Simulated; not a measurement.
A plane-wave DFT run (scalar-relativistic PAW potentials unless the input names others): input and command.

```yaml
crystal:
  lattice:
    - [7.2775451573, 0.0, 0.0]
    - [0.0, 7.0655778226, 0.0]
    - [0.0, 0.0, 3.6444907344]
  atoms:
    - { symbol: Zr, position: [0.174478644, 0.674478644, 0.5] }
    - { symbol: Zr, position: [0.825521356, 0.325521356, 0.5] }
    - { symbol: Zr, position: [0.325521356, 0.174478644, 0.5] }
    - { symbol: Zr, position: [0.674478644, 0.825521356, 0.5] }
    - { symbol: Zr, position: [0.0, 0.0, 0.0] }
    - { symbol: Zr, position: [0.5, 0.5, 0.0] }
    - { symbol: Si, position: [0.6223900172, 0.1223900172, 0.0] }
    - { symbol: Si, position: [0.3776099828, 0.8776099828, 0.0] }
    - { symbol: Si, position: [0.8776099828, 0.6223900172, 0.0] }
    - { symbol: Si, position: [0.1223900172, 0.3776099828, 0.0] }
basis:
  ecutwfc: 420
kpoints:
  mp_grid: { grid: [6, 6, 12] }
hamiltonian:
  xc: pbesol
scf:
  occupations: { method: fixed }
  max_iter: 60
output:
  forces: true
  eigenvalues: true
  stress: true
```

```bash
dft run input.yaml --threads 2 --pin off --max-ram 5120MiB --backend cpu --events-out ev --progress --plain --runs-dir out
```

Abridged log:
```
Pseudopotentials: kind: paw
Pseudopotential: Zr, paw, valence charge 12, recommended cutoff 420 eV (normal)
Pseudopotential: Si, paw, valence charge 4, recommended cutoff 420 eV (normal)
Functional definition: PBEsol
Crystal: 10 atoms, lattice volume = 187.400 Å³
Basis set: ecut = 420 eV, 3639 PW (Γ), exchange–correlation on 100×96×50 points (8 copies of the dense FFT grid, shifted against one another)
Bands: 54, of which v1, the nominal top of the filled ones, is band 44 counted from 1 (43 counted from 0)
Symmetry: 8 space group operations
Space group: Pbam (ITA 55), of the structure as read, at distance tolerance 5.7e-5 Å
k-points: 112 of 432
Initial density: superposition of atomic densities (neutral atoms: chi_scale 0, normalization atom), corrected by the library's trained network
Initial wavefunctions: pseudopotential atomic-orbital guess
Functional: x = pbesol(κ = 0.804, μ = 0.12345679), c = pbesol(β = 0.046)
SCF iter   1: F=—  HF=-27266.834401 eV  |F-HF|=—  |Δ(HF+E_count)|=         —  Δρ=4.99e-3  dr2=6.99e-2  ethr=1.77e-3  ⟨swp⟩=4.8  Hψ=21855  notcnv=0  defer=845
SCF iter   2: F=—  HF=-27266.819289 eV  |F-HF|=—  |Δ(HF+E_count)|=   1.51e-2  Δρ=2.85e-3  dr2=2.53e-2  ethr=7.95e-5  ⟨swp⟩=1.9  Hψ=7271  notcnv=0  defer=886
SCF iter   3: F=—  HF=-27266.811758 eV  |F-HF|=—  |Δ(HF+E_count)|=   7.53e-3  Δρ=7.63e-4  dr2=2.99e-3  ethr=2.87e-5  ⟨swp⟩=2.5  Hψ=8734  notcnv=0  defer=896
SCF iter   4: F=—  HF=-27266.811224 eV  |F-HF|=—  |Δ(HF+E_count)|=   5.35e-4  Δρ=2.20e-4  dr2=8.20e-5  ethr=3.40e-6  ⟨swp⟩=2.0  Hψ=7220  notcnv=0  defer=893
SCF iter   5: F=—  HF=-27266.811277 eV  |F-HF|=—  |Δ(HF+E_count)|=   5.35e-5  Δρ=4.30e-5  dr2=2.76e-6  ethr=9.31e-8  ⟨swp⟩=2.0  Hψ=10091  notcnv=0  defer=568
SCF iter   6: F=—  HF=-27266.811277 eV  |F-HF|=—  |Δ(HF+E_count)|=   3.10e-7  Δρ=1.03e-5  dr2=1.34e-7  ethr=3.14e-9  ⟨swp⟩=2.1  Hψ=8160  notcnv=0  defer=566
SCF iter   7: F=-27266.811277 eV  HF=-27266.811277 eV  |F-HF|=1.19e-9  |Δ(HF+E_count)|=   1.15e-8  Δρ=1.44e-6  dr2=3.35e-9  ethr=1.14e-10  ⟨swp⟩=12.1  Hψ=25619  notcnv=0
SCF 1 converged in 7 iterations: F = -27266.811277 eV  dr2 = 3.35e-9
SCF converged after 7 iterations
Free energy (F): -27266.811277 eV
Harris-Foulkes:  -27266.811277 eV  (|F-HF|=1.19e-9)
Internal energy: -27266.811277 eV  (E = F + TS)
E sigma→0 (E₀):  -27266.811277 eV
Fermi energy:    13.747611 eV
--- Forces (eV/Å), atoms counted from 1 ---
  atom   1  Zr    -0.19772994     0.02136536     0.00000000
  atom   2  Zr     0.19772994    -0.02136536     0.00000000
  atom   3  Zr     0.19772994     0.02136536     0.00000000
  atom   4  Zr    -0.19772994    -0.02136536     0.00000000
  atom   5  Zr     0.00000000     0.00000000     0.00000000
  atom   6  Zr     0.00000000     0.00000000     0.00000000
  atom   7  Si    -0.01980815     0.05986635     0.00000000
  atom   8  Si     0.01980815    -0.05986635     0.00000000
  atom   9  Si     0.01980815     0.05986635     0.00000000
  atom  10  Si    -0.01980815    -0.05986635     0.00000000
--- Stress (GPa, compression-positive) ---
       -8.658744       0.000000       0.000000
        0.000000      -3.029592       0.000000
        0.000000       0.000000      -0.665467
  P = ⅓ Tr σ = -4.1179 GPa (-41.179 kbar)
```

What should be changed?

The fault is fixed occupations on a metal: they fill the same number of bands at every k-point, while the true filling differs from point to point (scf.occupations: {"method": "gaussian", "width": 0.15} → {"method": "fixed"}, the first being the value of the sound run). Setting it back cures it. The run converged all the same, with an energy at zero smearing 44.32 meV/atom above the reference's, pressure -4.12 GPa, largest force 0.199 eV/Å, no gap on the mesh, so convergence alone doesn't show that an input is right. A reference run from the same start on usual settings converged with pressure -4.03 GPa, largest force 0.112 eV/Å, no gap on the mesh.

The run took 38 s on 2 threads of Arm Neoverse V2, with other jobs on the host, peak memory 0.98 GiB.